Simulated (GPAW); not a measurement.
Runs of GPAW 26.7.0 on ZrC. The structure is cubic, space group Fm-3m (No. 225). The conventional cell has a = 4.730 Å, b = 4.730 Å, c = 4.730 Å, α = 90.00°, β = 90.00°, γ = 90.00°. Zr (site symmetry m-3m) is surrounded by 6 C at 2.37 Å. Around C (site symmetry m-3m) lie 6 Zr at 2.37 Å. 

```csv
task,level,potentials or basis,cell,k mesh,cutoff (eV),smearing,optimizer,fmax,max steps,convergence,eigensolver,grid spacing,gap on the mesh (eV),pressure (GPa),relaxed volume (Å³/atom)
single point,PBE,"GPAW PAW data sets (gpaw-data 1.2.1), pw",as given,10 × 10 × 10,800,gaussian 0.03 eV,-,-,-,-,-,-,none,-3.9,-
relaxation of cell and atoms,revPBE+D3(BJ),"the program's PAW data sets (release 1.2.1) made for this functional, pw",relaxed,10 × 10 × 10,800,fermi-dirac 0.05 eV,BFGS,0.02 eV/Å,40,density=1e-05 forces=0.0001,-,-,none,0.0,(a)
relaxation of cell and atoms,revPBE+D4,"the program's PAW data sets (release 1.2.1) made for this functional, pw",relaxed,10 × 10 × 10,800,fermi-dirac 0.05 eV,BFGS,0.02 eV/Å,60,density=1e-05 forces=0.0001,-,-,none,0.2,12.77
relaxation of cell and atoms,BLYP+D4,"PAW data sets generated in the run's folder for this functional, pw",relaxed,10 × 10 × 10,800,fermi-dirac 0.05 eV,FIRE,0.01 eV/Å,60,density=1e-05 forces=0.0001,davidson,-,none,-0.1,13.01
single point,RPBE,"the program's PAW data sets (release 1.2.1) made for this functional, pw",as given,10 × 10 × 10,800,gaussian 0.05 eV,-,-,-,-,-,-,none,-0.3,-
single point,PBEsol,"PAW data sets generated in the run's folder for this functional, pw",as given,10 × 10 × 10,800,gaussian 0.1 eV,-,-,-,-,-,-,none,(b),-
```

Alike in all rows: no spin polarisation.

Q: Fill in the values left out.

A: (a) 12.59; (b) -9.3.

Caveats: the real-space grid changes only in steps as the cell moves (some runs); pairwise dispersion overbinds metals, which lowers pressure and volume (some runs).

A k mesh can miss the band edges, and the runs leave out spin-orbit coupling on Zr.

A gap of «none» marks a metal or a gap under the smearing width.

Wall times with 2 atoms in the input: PBE single point, 20 s; RPBE single point, 20 s; PBEsol single point, 22 s; revPBE+D3(BJ) cell relaxation, 74 s; revPBE+D4 cell relaxation, 2 min; BLYP+D4 cell relaxation, 5.7 min. They ran on one thread of Arm Neoverse V2. This isn't a like-for-like benchmark. The hosts were shared with other jobs, which can slow a run.
